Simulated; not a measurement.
Crystal: Te2W.

```
W Te
1.0
     3.49600    0.00000    0.00000
     0.00000    6.28200    0.00000
     0.00000    0.00000   14.07000
W Te
4 8
Cartesian
  0.0000 5.6569 7.0350
  1.7480 0.6251 0.0000
  1.7480 3.4011 7.2446
  0.0000 2.8809 0.2096
  1.7480 5.0269 5.0652
  0.0000 1.2551 12.1002
  0.0000 5.3504 1.5575
  1.7480 0.9316 8.5925
  1.7480 2.2358 2.1823
  0.0000 4.0462 9.2173
  0.0000 1.8475 5.6772
  1.7480 4.4345 12.7122
```

Base run:

* Program: an electronic-structure code
* Functional: PBEsol
* Potentials or basis: built-in PAW
* Cutoff: 420 eV (not typed: the program's choice for these potentials)
* k mesh: 8 × 5 × 2
* Occupations: fermi-dirac, width 0.05 eV
* Spin: no spin polarisation
* Hubbard terms: W d U = 3.5 eV

Its results: pressure -1.3 GPa; largest force 0.371 eV/Å.

Problem. After a change of settings the same cell gave: pressure -3.3 GPa; largest force 0.484 eV/Å. Which change was it?
A. functional from PBEsol to PBE; hubbard terms from W d U = 3.5 eV to none; hubbard projectors from ortho-atomic (the default) to none
B. functional from PBEsol to LDA
C. functional from PBEsol to exchange-only PBE; hubbard terms from W d U = 3.5 eV to none; hubbard projectors from ortho-atomic (the default) to none
D. functional from PBEsol to RPBE; hubbard terms from W d U = 3.5 eV to none; hubbard projectors from ortho-atomic (the default) to none

Solution. B.

LDA binds more tightly than PBEsol, so the same cell stands under less pressure.

Caveats: U without spin polarisation on a metal has little footing; the PAW data sets come from PBE, with cores solved anew for the run's functional, which leaves a small shift of forces and pressure; the U is typed as a test and isn't derived for this compound; this functional lacks dispersion, which binds the layers, so the pressure and a relaxed spacing across them are unreliable (some runs).

Time and hardware: 5 timed runs behind this (inputs of 12 atoms) needed 2.4 to 5.4 min of wall time each (median 3.1 min), on 2 threads of AMD EPYC 7B13 (Zen 3) or AMD EPYC 9B14 (Zen 4). Among them: PBEsol+U band structure, 2.7 min; RPBE band structure, 3.1 min; LDA+U band structure, 4.7 min; PBE band structure, 5.4 min. Launch command: `dft run input.yaml --threads 2 --pin off --max-ram 5120MiB --backend cpu --events-out ev --progress --plain --runs-dir out`. The times give a sense of scale, and aren't a controlled comparison. The hosts were shared, and the program was a development build.
